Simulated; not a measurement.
Crystal: MnO2.

```
CELL_PARAMETERS angstrom
2.85658 0.00000 0.00000
-1.42829 2.47387 0.00000
0.00000 0.00000 4.60137
ATOMIC_POSITIONS crystal
Mn 0.00000 0.00000 0.50000
O 0.33333 0.66667 0.70629
O 0.66667 0.33333 0.29371
```

Measurements of this composition are mostly on another form, of space group No. 136.

Base run:

* Program: an electronic-structure code
* Functional: PBEsol
* Potentials or basis: all-electron LAPW, scalar-relativistic
* Cutoff: 418 eV
* Density cutoff: 1671 eV
* Basis error allowed: 0.002 eV/atom
* k mesh: 11 × 11 × 6
* Occupations: fermi-dirac, width 0.05 eV
* Spin: collinear spin, ferromagnetic start
* Starting moments: [4.0, 0.0, 0.0] μB

Its results: band gap on the k mesh 0.75 eV, indirect (least direct gap 0.80 eV); pressure -2.1 GPa; net moment 3.00 μB per cell; site moments Mn +2.72; O +0.05 μB; largest force 0.161 eV/Å.

Q: The run is repeated on the same cell with these changes: functional from PBEsol to r2SCAN. What comes out?

A: Band gap on the k mesh 1.96 eV, indirect (least direct gap 2.05 eV); pressure -0.9 GPa; net moment 3.00 μB per cell; site moments Mn +2.81; O +0.02 μB; largest force 0.089 eV/Å.

r2SCAN gives the wider gap, since meta-GGAs in the generalised Kohn-Sham scheme recover part of the derivative discontinuity.

Caveats: a cell with one magnetic atom can't hold antiferromagnetic order, which such compounds often take.

Not every run made on this cell is shown here.

Wall time of the runs with 3 atoms in the input: PBEsol band structure, 23 s; r2SCAN band structure, 37 s. They ran on 4 threads of Arm Neoverse V1. Launch command: `dft run input.yaml --threads 4 --pin off --max-ram 12288MiB --backend cpu --events-out ev --progress --plain --runs-dir out`. Each time covers all that its run computed. The hosts were shared, so the times are rough. The program was a development build.
